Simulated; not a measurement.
A plane-wave DFT run (scalar-relativistic PAW potentials unless the input names others): input and command.

```yaml
crystal:
  lattice:
    - [4.2641964296, 0.0, 0.0]
    - [0.0, 4.2641964296, 0.0]
    - [0.0, 0.0, 6.8896224549]
  atoms:
    - { symbol: Cd, position: [0.5, 0.0, 0.7659016657] }
    - { symbol: Cd, position: [0.0, 0.5, 0.2340983343] }
    - { symbol: Te, position: [0.0, 0.0, 0.5] }
    - { symbol: Se, position: [0.5, 0.5, 0.0] }
basis:
  ecutwfc: 420
kpoints:
  mp_grid: { grid: [8, 8, 6] }
hamiltonian:
  xc: pbe
  pseudopotentials: { kind: nc }
scf:
  occupations: { method: gaussian, width: 0.02 }
  max_iter: 80
output:
  forces: true
  eigenvalues: true
  stress: true
magnetization:
  spin_polarized: true
  spin_orbit: true
```

```bash
dft run input.yaml --threads 1 --pin off --max-ram 2560MiB --backend cpu --events-out ev --progress --plain --runs-dir out
```

Problem. What is wrong with this input?

Solution. The program refuses it, because of spin-orbit coupling on scalar files and without noncollinear: true (magnetization: not typed → {"spin_polarized": true, "spin_orbit": true}; hamiltonian.pseudopotentials: not typed → {"kind": "nc"}). Without those keys it is accepted.

Abridged log:
```
Error: 2 input errors — fix all and re-run
  1. inconsistent input (magnetization.spin_orbit, magnetization.noncollinear): true requires noncollinear: true — spin–orbit coupling acts on 2-spinor wavefunctions; set both flags
  2. inconsistent input (magnetization.spin_orbit, hamiltonian.pseudopotentials.kind): true requires a fully-relativistic hamiltonian.pseudopotentials.kind (nc_fr or paw_fr), or kind: all_electron without datasets and paw, which then solves Dirac's equation on LAPW. paw_fr resolves this project's PAW files (source: dft) by j as it reads them
```